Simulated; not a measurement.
Relaxing Mg$_{15}$CdO$_{16}$

Level of theory: DFT PBE, scalar-relativistic, plane waves, PAW. Run with 420 eV cutoff, 2×2×2 k-mesh, shifted by half a step, Gaussian smearing of 0.01 eV, no spin polarisation.

What was changed: Cd on a Mg site (Wyckoff letter a), charge +0, atoms relaxed at the host's cell.

In a supercell of 32 atoms the defect feels its periodic images.

Spin polarisation was left out.

Command:

```bash
dft run input.yaml --threads 4 --pin off --max-ram 10240MiB --backend cpu --events-out ev --progress --plain --runs-dir out
```

Input:

```yaml
crystal:
  lattice:
    - [-4.2535896556, 4.2535896556, -4.2535896556]
    - [4.2535896556, 4.2535896556, 4.2535896556]
    - [4.2535896556, -4.2535896556, -4.2535896556]
  atoms:
    - { symbol: Cd, position: [0.2570766953, 0.7578812979, 0.0056475575] }
    - { symbol: Mg, position: [0.0, 0.0, 0.0] }
    - { symbol: Mg, position: [0.5, 0.75, 0.75] }
    - { symbol: Mg, position: [0.75, 0.25, 0.0] }
    - { symbol: Mg, position: [0.25, 0.0, 0.75] }
    - { symbol: Mg, position: [0.5, 0.5, 0.0] }
    - { symbol: Mg, position: [0.0, 0.25, 0.75] }
    - { symbol: Mg, position: [0.75, 0.75, 0.5] }
    - { symbol: Mg, position: [0.5, 0.0, 0.5] }
    - { symbol: Mg, position: [0.75, 0.5, 0.75] }
    - { symbol: Mg, position: [0.0, 0.75, 0.25] }
    - { symbol: Mg, position: [0.25, 0.25, 0.5] }
    - { symbol: Mg, position: [0.0, 0.5, 0.5] }
    - { symbol: Mg, position: [0.75, 0.0, 0.25] }
    - { symbol: Mg, position: [0.5, 0.25, 0.25] }
    - { symbol: Mg, position: [0.25, 0.5, 0.25] }
    - { symbol: O, position: [0.2470934601, 0.4913855195, 0.748190045] }
    - { symbol: O, position: [0.0128906297, 0.7494491485, 0.7552256056] }
    - { symbol: O, position: [0.5, 0.5, 0.5] }
    - { symbol: O, position: [0.75, 0.0, 0.75] }
    - { symbol: O, position: [0.25, 0.75, 0.5] }
    - { symbol: O, position: [0.5, 0.25, 0.75] }
    - { symbol: O, position: [0.0, 0.0, 0.5] }
    - { symbol: O, position: [0.75, 0.5, 0.25] }
    - { symbol: O, position: [0.49378389, 0.7532479312, 0.2555948315] }
    - { symbol: O, position: [0.75, 0.25, 0.5] }
    - { symbol: O, position: [-0.0098908185, 0.4872603, -9.86283e-05] }
    - { symbol: O, position: [0.2513068666, 0.005118967, 0.2469264165] }
    - { symbol: O, position: [0.0, 0.25, 0.25] }
    - { symbol: O, position: [0.75, 0.75, 0.0] }
    - { symbol: O, position: [0.4951224723, -0.0083765457, -0.0089535731] }
    - { symbol: O, position: [0.25, 0.25, 0.0] }
  host:
    lattice:
      - [0.0, 2.1267948278, 2.1267948278]
      - [2.1267948278, 0.0, 2.1267948278]
      - [2.1267948278, 2.1267948278, 0.0]
    atoms:
      - { symbol: Mg, position: [0.0, 0.0, 0.0] }
      - { symbol: O, position: [0.5, 0.5, 0.5] }
basis:
  ecutwfc: 420
  xc_grid: 2
kpoints:
  mp_grid: { grid: [2, 2, 2], shift: [0.5, 0.5, 0.5] }
hamiltonian:
  xc: pbe
scf:
  occupations: { method: gaussian, width: 0.01 }
output:
  forces: true
  stress: false
  eigenvalues: true
  charged_corrections:
    defect_position: [0.25, 0.75, 0.0]
    epsilon: [[11.1915, 0.0, 0.0], [0.0, 11.1915, 0.0], [0.0, 0.0, 11.1915]]
  write_density: true
  write_potential: true
  elf: true
  volumetric_format: npy
relax:
  adjacent_minimum: "off"
  f_tol: 0.025
  max_steps: 45
```

F is the free energy.

Steps:

```json
{"step": "1", "F − F(1) (eV)": "0.0000", "largest force component (eV/Å)": "3.467"}
{"step": "2", "F − F(1) (eV)": "-0.8851", "largest force component (eV/Å)": "1.008"}
{"step": "3", "F − F(1) (eV)": "-1.0301", "largest force component (eV/Å)": "0.016"}
{"step": "4", "F − F(1) (eV)": "-1.0301", "largest force component (eV/Å)": "0.016"}
```

Relaxed structure:

```cif
data_structure
_symmetry_space_group_name_H-M 'P 1'
_symmetry_Int_Tables_number 1
_cell_length_a 7.3674
_cell_length_b 7.3674
_cell_length_c 7.3674
_cell_angle_alpha 109.471
_cell_angle_beta 109.471
_cell_angle_gamma 109.471
_cell_volume 307.84
loop_
_atom_site_label
_atom_site_type_symbol
_atom_site_fract_x
_atom_site_fract_y
_atom_site_fract_z
_atom_site_occupancy
Cd1 Cd 0.24993 0.74954 0.00010 1
Mg1 Mg 0.99778 0.00186 0.00012 1
Mg2 Mg 0.50218 0.74965 0.74795 1
Mg3 Mg 0.74995 0.24962 0.00015 1
Mg4 Mg 0.24995 0.00177 0.74785 1
Mg5 Mg 0.50214 0.49734 0.00007 1
Mg6 Mg 0.99775 0.24517 0.74788 1
Mg7 Mg 0.74994 0.74961 0.50010 1
Mg8 Mg 0.50223 0.00180 0.50453 1
Mg9 Mg 0.74549 0.49737 0.74787 1
Mg10 Mg 0.99768 0.74961 0.25227 1
Mg11 Mg 0.24998 0.24958 0.50011 1
Mg12 Mg 0.99770 0.49737 0.49567 1
Mg13 Mg 0.75436 0.00182 0.25230 1
Mg14 Mg 0.50210 0.25400 0.25229 1
Mg15 Mg 0.24993 0.49742 0.25237 1
O1 O 0.24987 0.48611 0.73674 1
O2 O 0.98649 0.74946 0.73663 1
O3 O 0.49987 0.49953 0.50011 1
O4 O 0.74996 0.99958 0.75009 1
O5 O 0.24989 0.74952 0.50005 1
O6 O 0.49993 0.24952 0.75005 1
O7 O 0.99989 0.99951 0.50004 1
O8 O 0.74986 0.49950 0.25001 1
O9 O 0.51328 0.74955 0.26352 1
O10 O 0.74983 0.24948 0.49998 1
O11 O 0.98653 0.48620 0.00003 1
O12 O 0.24985 0.01294 0.26340 1
O13 O 0.99994 0.24961 0.25012 1
O14 O 0.74986 0.74953 0.00006 1
O15 O 0.51333 0.01288 0.00000 1
O16 O 0.24991 0.24952 0.00006 1
```

The run converged. Time: 62 s on 4 threads of Intel(R) Xeon(R) Processor @ 2.50GHz (Skylake/Cascade Lake) (shared host), peak memory 1.2 GiB.